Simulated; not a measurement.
LaP: levels with and without spin–orbit coupling

```
CELL_PARAMETERS angstrom
0.00000 3.01250 3.01250
3.01250 0.00000 3.01250
3.01250 3.01250 0.00000
ATOMIC_POSITIONS crystal
La 0.00000 0.00000 0.00000
P 0.50000 0.50000 0.50000
```

Atoms are numbered in the order listed.

The cell is COD entry 1538844, as deposited and not checked against the literature; nothing was relaxed.

All numbers are computed: DFT, PBE, all-electron LAPW, scalar-relativistic; DFT, PBE, all-electron LAPW, Dirac equation with spin-orbit coupling.

Numerical set-up: a Γ-centred 10×10×10 k mesh, Fermi–Dirac smearing of 0.05 eV, basis error target 0.5 meV/atom, no spin polarisation.

Levels between -8 and 2 eV, each run counted from its own valence-band top where it has a gap, else its Fermi level. Scalar levels are listed once for both spins; with the coupling every spinor state is counted. Levels near the edges of the range can cross them.

Problem. At Γ (0.000, 0.000, 0.000) the scalar-relativistic levels are 0.06 (×3), 1.77 (×3). What are they with spin–orbit coupling?

Solution. -0.01 (×2), 0.08 (×4), 1.73 (×4), 1.82 (×2).

Problem. At U (0.625, 0.250, 0.625) the scalar-relativistic levels are -1.62, -1.01, -0.94, 1.35. What are they with spin–orbit coupling?

Solution. -1.65 (×2), -1.05 (×2), -0.91 (×2), 1.35 (×2).

Of two timed runs behind this (inputs of 2 atoms), the shorter needed 14 s of wall time and the longer 1.7 min, on one thread (processor not recorded). The program was a development build.
